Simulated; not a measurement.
# LiBi3Br2O4: 81Br nuclear quadrupole resonance

Cell: a computed structure from the Materials Project (it need not be an observed phase), taken as it stands.

Space group Cmcm (No. 63); a = 5.5565, b = 12.9505, c = 11.0773 Å.

| site | Wyckoff | site symmetry | x | y | z |
| --- | --- | --- | --- | --- | --- |
| Li | 4c | m2m | 0.5000 | 0.2868 | 0.2500 |
| Bi3 | 4c | m2m | 0.5000 | 0.6518 | 0.2500 |
| Bi4 | 8f | m.. | 0.5000 | 0.1614 | 0.5057 |
| Br9 | 4c | m2m | 0.5000 | 0.0095 | 0.2500 |
| Br10 | 4a | 2/m.. | 0.0000 | 0.0000 | 0.5000 |
| O | 16h | 1 | 0.2464 | 0.2429 | 0.3765 |

One atom of each set is listed; the run and its k-mesh use a cell of 20 atoms with edges of 7.05, 7.05, 11.08 Å.

The numbers come from a DFT calculation (PBE, plane waves and PAW, scalar-relativistic, 420 eV cutoff, Γ-centred 4×4×2 k-points, Fermi–Dirac smearing 0.02 eV).

81Br: I = 3/2, Q = 257.9 mb (year-2017 value). Static lattice, zero field.

Question: At which frequencies do the 81Br NQR lines lie?

Answer: For I = 3/2 there is one line, ν = (|C_Q|/2)(1 + η²/3)^½.

| site | atoms | V_zz (10²¹ V/m²) | C_Q (MHz) | η | line frequencies (MHz) |
| --- | --- | --- | --- | --- | --- |
| Br9 | 2 | -3.47 | -21.6 | 0.37 | 11.1 |
| Br10 | 2 | -7.75 | -48.3 | 0.39 | 24.8 |

Question: And for ⁷⁹Br (I = 3/2, Q = 308.7 mb) on Br10?

Answer: C_Q scales with Q to -57.8 MHz, with lines at 29.7 MHz.

Without spin–orbit coupling the gradients at and beside Bi can be off by some per cent, at some sites by more.

Hardware: 1 thread of Intel Xeon Platinum 8488C (Sapphire Rapids) (x86_64; 2 cores open to the job, memory cap 2.5 GiB, no GPU), a shared host with a load of 0.4 a core. Wall time 35 s, CPU time 35 s, peak memory 1 GiB.
